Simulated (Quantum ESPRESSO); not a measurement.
# WSeS under changes of volume

One of the cells (34.673 Å³/atom); the others are scaled copies at fixed shape and fractional positions:

```
CELL_PARAMETERS angstrom
3.24783 0.00000 0.00000
-1.62392 2.81270 0.00000
0.00000 0.00000 22.77338
ATOMIC_POSITIONS crystal
W 0.33333 0.66667 0.45132
W 0.00000 0.00000 0.15055
Se 0.00000 0.00000 0.37720
Se 0.00000 0.00000 0.52538
S 0.33333 0.66667 0.21810
S 0.33333 0.66667 0.08305
```

- Program: Quantum ESPRESSO 7.5
- Functional: LDA
- Potentials or basis: GBRV 1.5 LDA
- Cutoff: 762 eV
- Density cutoff: 6095 eV
- k mesh: 9 × 9 × 2
- Occupations: fermi-dirac, width 0.05 eV
- Spin: no spin polarisation

```csv
volume (Å³/atom),energy over the lowest point (meV/atom),gap on the mesh (eV)
32.593,6.41,0.93
33.286,0.00,0.89
33.980,1.89,0.84
34.673,11.18,0.80
35.367,27.10,0.76
36.060,?,?
36.754,76.03,0.68
```

**Question.** What does the run at 36.060 Å³/atom give?

**Answer.** Energy over the lowest point 48.92 meV/atom; gap on the mesh 0.72 eV.

Worked out: A Birch-Murnaghan fit of order 3 (a polynomial in V^(-2/3)) to the other rows has its minimum at 33.47 Å³/atom with B0 = V·E''(V) = 90 GPa and B' = 4.5 at fixed shape and positions, which overstates the stiffness. It gives 48.91 meV/atom at 36.060 Å³/atom, against the run's 48.92. A straight line through the other rows of the gap, of slope -2.09 eV per unit of ln V (its deformation potential), gives 0.72 eV, against the run's 0.72.

Energies are extrapolated to zero smearing.

Caveats: spin-orbit coupling is left out, which moves the levels of the heavy elements.

A mesh can miss the band edges.

Run times: 7 timed runs behind this (LDA single point; inputs of 6 atoms) needed 1.9 to 2.7 min of wall time each (median 2.2 min), on 2 MPI ranks of Intel Xeon 6975P-C (Granite Rapids). Launch command: `OMP_NUM_THREADS=1 mpirun -n 2 pw.x -nk 2 -in pw.in > pw.out`. The hosts were shared with other jobs, which can slow a run.
